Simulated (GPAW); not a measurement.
A run of GPAW 26.7.0:

File run.py:

```python
from ase import Atoms
from ase.dft.bandgap import bandgap
from ase.io import write
from ase.units import GPa
from gpaw import GPAW, PW

atoms = Atoms(['Bi', 'Bi', 'Cl', 'Cl', 'O', 'O'],
              cell=[[3.88551, 0.0, 0.0],
                    [0.0, 3.88551, 0.0],
                    [0.0, 0.0, 7.3489]],
              scaled_positions=[[0.0, 0.5, 0.67096],
                                [0.5, 0.0, 0.32904],
                                [0.5, 0.0, 0.8528],
                                [0.0, 0.5, 0.1472],
                                [0.5, 0.5, 0.5],
                                [0.0, 0.0, 0.5]],
              pbc=True)

calc = GPAW(mode=PW(600),
            xc='LDA',
            kpts={'size': (6, 6, 3), 'gamma': True},
            occupations={'name': 'fermi-dirac', 'width': 0.05},
            nbands=45,
            maxiter=120,
            txt='gpaw.txt')
atoms.calc = calc
energy = atoms.get_potential_energy()
forces = atoms.get_forces()
stress = atoms.get_stress()
calc.write('gs.gpw')
write('result.traj', atoms)
print(f'Energy: {energy:.6f} eV')
print('Forces (eV/A):')
print(forces.round(4))
print('Stress (GPa):', (stress / GPa).round(3))
print('Fermi level:', round(calc.get_fermi_level(), 4), 'eV')
print(f'Gap: {bandgap(calc)[0]:.4f} eV, direct: {bandgap(calc, direct=True)[0]:.4f} eV')
```

Potentials or basis: the program's PAW data sets (release 1.2.1) made for this functional, pw.

Launch:

```console
$ OMP_NUM_THREADS=1 python run.py
```

Hardware: 1 thread of Arm Neoverse V1 (shared host).

Task: Estimate the wall time of this run.

Result: Wall time 76 s on 1 thread of Arm Neoverse V1, on a shared host, peak memory 0.24 GiB. Counts: scf iterations 11, plane waves 3733, bands 45, k points 20.
